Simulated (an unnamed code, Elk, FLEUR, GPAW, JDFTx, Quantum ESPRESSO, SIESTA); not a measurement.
**PbF2: programs and potentials compared**

```
Pb F
1.0
     0.00000    2.96366    2.96366
     2.96366    0.00000    2.96366
     2.96366    2.96366    0.00000
Pb F
1 2
Direct
  0.00000 0.00000 0.00000
  0.75000 0.75000 0.75000
  0.25000 0.25000 0.25000
```

Alike in all runs: task band structure; functional PBEsol; k mesh 8 × 8 × 8; occupations fermi-dirac, width 0.05 eV; no spin polarisation; no spin-orbit coupling. Pressure is positive in compression and, in plane waves, holds the error of the finite cutoff. Gaps are the smaller of the mesh's and the band path's.

| program and potentials | plane-wave cutoff (eV) | notes | band gap (eV) | pressure (GPa) |
| --- | --- | --- | --- | --- |
| GPAW, PAW data sets generated for this functional | 800 | - | 4.23 | -2.47 |
| Elk, all-electron APW+lo | - | - | 4.31 | - |
| Quantum ESPRESSO, GBRV 1.5 PBEsol | 612 | - | 4.31 | -1.35 |
| unnamed code, all-electron LAPW, scalar-relativistic | - | - | 4.30 | -1.06 |
| JDFTx, PseudoDojo-SR-PBEsol-0.4.1-standard with smoothed tails | 1143 | - | ? | - |
| FLEUR, all-electron, FLAPW | - | - | 4.31 | - |
| SIESTA, files PseudoDojo sr-pbesol-0.4.1-standard, DZP (energy shift 0.003 Ry; two zetas on semicore shells) | - | atomic basis | 4.25 | -0.93 |

Estimate from the other rows what the run with JDFTx, PseudoDojo-SR-PBEsol-0.4.1-standard with smoothed tails gave.

Band gap 4.32 eV. The other rows, which needn't bracket it: band gap 4.23 to 4.31; pressure -2.47 to -0.93.

Time and hardware (inputs of 3 atoms): PBEsol band structure in the unnamed code, 8.1 s on 2 threads. Time covers all that its run computed. The hosts were shared with other jobs. The unnamed code was a development build. The version of Quantum ESPRESSO was 7.5.
